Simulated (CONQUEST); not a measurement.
# Sn (Fd-3m) in CONQUEST: notebook

One crystal, Sn, is run at these levels: PBE; tasks: single point.

Program: CONQUEST 1.3. These are calculated values, not measurements. Logs are shortened: lines on timing, memory, paths and dates and some standing lists are left out, and cuts for length are marked.

## (1) The structure

It takes space group Fd-3m (No. 227, cubic). Conventional cell: a = 6.467 Å, b = 6.467 Å, c = 6.467 Å, α = 90.00°, β = 90.00°, γ = 90.00°. Sn (site symmetry -43m) is surrounded by 4 Sn at 2.80 Å.

This isn't the form of Sn at room conditions, which is tetragonal (white tin).

## (2) Single point, PBE

Conquest_input reads:

```
IO.Title Sn
IO.Coordinates coords.dat
IO.FractionalAtomicCoords T
IO.Iprint 2
IO.Iprint_init 1
General.NumberOfSpecies 1
General.PseudopotentialType hamann
AtomMove.TypeOfRun static
AtomMove.FullStress T
Grid.GridCutoff 120
DM.SolutionMethod diagon
Diag.MPMesh T
Diag.GammaCentred T
Diag.MPMeshX 6
Diag.MPMeshY 6
Diag.MPMeshZ 4
Diag.kT 0.00183747
minE.SCTolerance 1e-6
SC.MaxIters 100
IO.AtomChargeOutput T
%block ChemicalSpeciesLabel
1 118.710 Sn
%endblock
```

coords.dat reads:

```
    8.6410320509     0.0000000000     0.0000000000
    0.0000000000     8.6410320509     0.0000000000
    0.0000000000     0.0000000000    12.2202647181
4
  0.0000000000   0.5000000000   0.2500000000 1 T T T
  0.5000000000   0.0000000000   0.7500000000 1 T T T
  0.0000000000   0.0000000000   0.5000000000 1 T T T
  0.5000000000   0.5000000000   0.0000000000 1 T T T
```

Potentials or basis: PseudoDojo NC PBE, SZP, grid cutoff 120 Ha.

The run is started by

```console
Conquest
```

Log:

```text
Simulation cell dimensions:     8.6410 a0 x     8.6410 a0 x    12.2203 a0

      Atomic coordinates (a0)
         Atom         X         Y         Z  Species
            1    0.0000    4.3205    3.0551        1
            2    4.3205    0.0000    9.1652        1
            3    0.0000    0.0000    6.1101        1
            4    4.3205    4.3205    0.0000        1

         Monkhorst-Pack mesh:   6 x   6 x   4 gamma-centred
        This calculation includes non-local pseudopotentials,
         with a maximum core radius of      7.58370955

    Job title: Sn
    Job to be run: static calculation

    Ground state search:
      Support functions represented with PAO basis
      1:1 PAO to SF mapping
      Non-spin-polarised electrons
      Solving for the K matrix using diagonalisation
      Using Fermi-Dirac smearing

    Integration grid size:     48 x   48 x   64

    Integration grid spacing:  0.180 a0 x 0.180 a0 x 0.191 a0

    Number of species:  1
    --------------------------------------------------------
    |   #  mass (au)  Charge (e)  SF Rad (a0)  NSF  Label  |
    --------------------------------------------------------
    |   1    118.710      14.000        7.829   14  Sn     |
    --------------------------------------------------------
          SCF tolerance:                 0.00000100
          SCF iterations:               100

    The functional used will be GGA PBE96

           radial cut-off to be used is taken to be max PAO cut-off radius for this species:    7.583710

           greatest ang. mom. for making density from PAOs:  2
    Minimum blocs/proc is     2304. Maximum blocs/proc is     2304
    set_atom_dens: In set_atomic_density, electrons :      56.000000000000
 matrix_size & matrix_size_padH =           56          56

    Screened ion int: energy:    -235.421754200077 Ha

    new_SC_potl: Starting.  Tolerance:  0.10000E-05

    PulayMixSC: Starting Pulay mixing, A_up =  0.500 A_dn =  0.500
    PulayMixSC: Spin non-polarised calculation.
          Harris-Foulkes Energy            :      -315.154031830727263 Ha
          GroundState Energy (E-(1/2)TS)   :      -315.154108319209627 Ha
          Free Energy (E-TS)               :      -315.154184807692047 Ha
          DFT Total Energy                 :      -315.134658136083033 Ha
          Total number of electrons        :        55.999999999998437
    PulayMixSC: Pulay iteration     1 residual:              0.13350E-02
          Harris-Foulkes Energy            :      -315.141803618130098 Ha
          GroundState Energy (E-(1/2)TS)   :      -315.141877949487650 Ha
          Free Energy (E-TS)               :      -315.141952280845260 Ha
          DFT Total Energy                 :      -315.140363296754458 Ha
          Total number of electrons        :        56.000049175741054
    PulayMixSC: Pulay iteration     2 residual:              0.48515E-03
          Harris-Foulkes Energy            :      -315.140866670724733 Ha
          GroundState Energy (E-(1/2)TS)   :      -315.140939339447300 Ha
          Free Energy (E-TS)               :      -315.141012008169866 Ha
          DFT Total Energy                 :      -315.140893906194606 Ha
          Total number of electrons        :        56.000082986700612
    PulayMixSC: Pulay iteration     3 residual:              0.12431E-03
          Harris-Foulkes Energy            :      -315.140895384970293 Ha
          GroundState Energy (E-(1/2)TS)   :      -315.140967721899813 Ha
          Free Energy (E-TS)               :      -315.141040058829276 Ha
          DFT Total Energy                 :      -315.140895183104135 Ha
          Total number of electrons        :        56.000094055537225
    PulayMixSC: Pulay iteration     4 residual:              0.47234E-05
          Harris-Foulkes Energy            :      -315.140895301328555 Ha
          GroundState Energy (E-(1/2)TS)   :      -315.140967638225050 Ha
          Free Energy (E-TS)               :      -315.141039975121487 Ha
          DFT Total Energy                 :      -315.140895216806712 Ha
          Total number of electrons        :        56.000093996510010
    PulayMixSC: Pulay iteration     5 residual:              0.26331E-05
          Harris-Foulkes Energy            :      -315.140895580832876 Ha
          GroundState Energy (E-(1/2)TS)   :      -315.140967910554593 Ha
          Free Energy (E-TS)               :      -315.141040240276368 Ha
          DFT Total Energy                 :      -315.140895580841402 Ha
          Total number of electrons        :        56.000094024148694
    PulayMixSC: Pulay iteration     6 residual:              0.45304E-07
    PulayMixSC: Reached SCF tolerance of  0.45304E-07 after      6 iterations
      | Number of electrons      =        56.000094
      |* band energy as 2Tr[K.H] =       -43.738562975544355 Ha
      |  screened ion-ion energy =      -235.421754200076521 Ha
      |  Ha correction           =         1.901151572114878 Ha
      |  XC correction           =       -37.881730719038998 Ha
      | GS Energy as E-(1/2)TS   =      -315.140967910554593 Ha
      | Free Energy as E-TS      =      -315.141040240276368 Ha
      |* Harris-Foulkes energy   =      -315.140895580832876 Ha
      |* DFT total energy        =      -315.140895580841402 Ha
      |  estimated accuracy      =         0.000000000008527 Ha

    force: Forces on atoms (Ha/a0)
    force:  Atom   X              Y              Z
    force:     1   0.0000000000   0.0000000000  -0.0000000000
    force:     2  -0.0000000000   0.0000000000   0.0000000000
    force:     3  -0.0000000000   0.0000000000  -0.0000000000
    force:     4   0.0000000000  -0.0000000000   0.0000000000

    force: Maximum force :        0.00000000(Ha/a0) on atom         3 in z direction
    force: Force Residual:        0.00000000 Ha/a0
    force: Total stress:         -5.89342625     0.00000000     0.00000000 GPa
                            -0.00000000    -5.89342625     0.00000000
                             0.00000000     0.00000000    -5.64272860
    force: Average pressure:      5.80986037 GPa

    force: Finished force
    get_E_and_F: Change in energy during last step of electronic optimisation: -0.27950E-06

    BIBLIOGRAPHY: Please consider citing the following references in the conquest.bib file

    CONQUEST:         Bowler2002pt, Miyazaki2004, Nakata2020
    Basis:            Bowler2019
    DM:               Bowler:2006xr
    Pseudopotentials: Hamann2013, Bowler2019
    XC functional:    Perdew1996
```

It took 33 s on 1 thread of Intel Xeon Platinum 8488C (Sapphire Rapids), shared host; peak memory 0.7 GiB.

What came out:

- Free energy: -8575.4246 eV
- Pressure: 5.8 GPa
- Band gap on the k mesh: none (metal or under the smearing width)

Caveat: the atomic basis is small; the basis of atomic orbitals isn't converged, which shifts pressures, moduli and gaps; the run breaks the cell's symmetry a little.

## (3) Single point, PBE

Conquest_input is that of step 2.

coords.dat is that of step 2.

Potentials or basis: PseudoDojo NC PBE, SZ, grid cutoff 120 Ha.

The run is started by

```console
Conquest
```

Run time: 14 s. Hardware: 1 thread of Intel Xeon Platinum 8488C (Sapphire Rapids), shared host; peak memory 0.46 GiB.

Results (log left out):

```
Free energy            : -8574.3087 eV
Pressure               : 6.1 GPa
Band gap on the k mesh : none (metal or under the smearing width)
```

Caveat: the atomic basis is small; the basis of atomic orbitals isn't converged, which shifts pressures, moduli and gaps; the run breaks the cell's symmetry a little.

## (4) Single point, PBE (atoms moved at random, drawn with an rms of 0.05 Å)

Conquest_input is that of step 3.

coords.dat reads:

```
    8.6410320509     0.0000000000     0.0000000000
    0.0000000000     8.6410320509     0.0000000000
    0.0000000000     0.0000000000    12.2202647181
4
  0.0177595000   0.4961525000   0.2551715000 1 T T T
  0.5177595000   0.9961525000   0.7551715000 1 T T T
  0.0018455000   0.9928345000   0.5018365000 1 T T T
  0.5018455000   0.4928345000   0.0018365000 1 T T T
```

Potentials or basis: PseudoDojo NC PBE, DZP, grid cutoff 120 Ha.

The run is started by

```console
Conquest
```

It took 45 s on 1 thread of Intel Xeon Platinum 8488C (Sapphire Rapids), shared host; peak memory 0.89 GiB.

It converged, with:

- Free energy: -8576.2416 eV
- Pressure: 3.8 GPa
- Largest force: 0.601 eV/Å
- Band gap on the k mesh: none (metal or under the smearing width)

Forces on the atoms (eV/Å):
```
Sn  -0.573 -0.127 -0.109
Sn  -0.573 -0.127 -0.109
Sn   0.574  0.135  0.113
Sn   0.574  0.135  0.113
```

Caveat: the basis of atomic orbitals isn't converged, which shifts pressures, moduli and gaps.

## (5) Overview

| potentials or basis | cell | gap on the mesh (eV) | pressure (GPa) |
| --- | --- | --- | --- |
| PseudoDojo NC PBE, SZP, grid cutoff 120 Ha | as given | none | 5.8 |
| PseudoDojo NC PBE, SZ, grid cutoff 120 Ha | as given | none | 6.1 |
| PseudoDojo NC PBE, DZP, grid cutoff 120 Ha | atoms moved at random, drawn with an rms of 0.05 Å | none | 3.8 |

Alike in all rows: task single point; level PBE; no spin polarisation; k mesh 6 × 6 × 4; smearing fermi-dirac 0.05 eV.

Caveats: the basis of atomic orbitals isn't converged, which shifts pressures, moduli and gaps; the atomic basis is small (some runs); the run breaks the cell's symmetry a little (some runs).

Absolute energies hang on the potentials; compare differences alone.
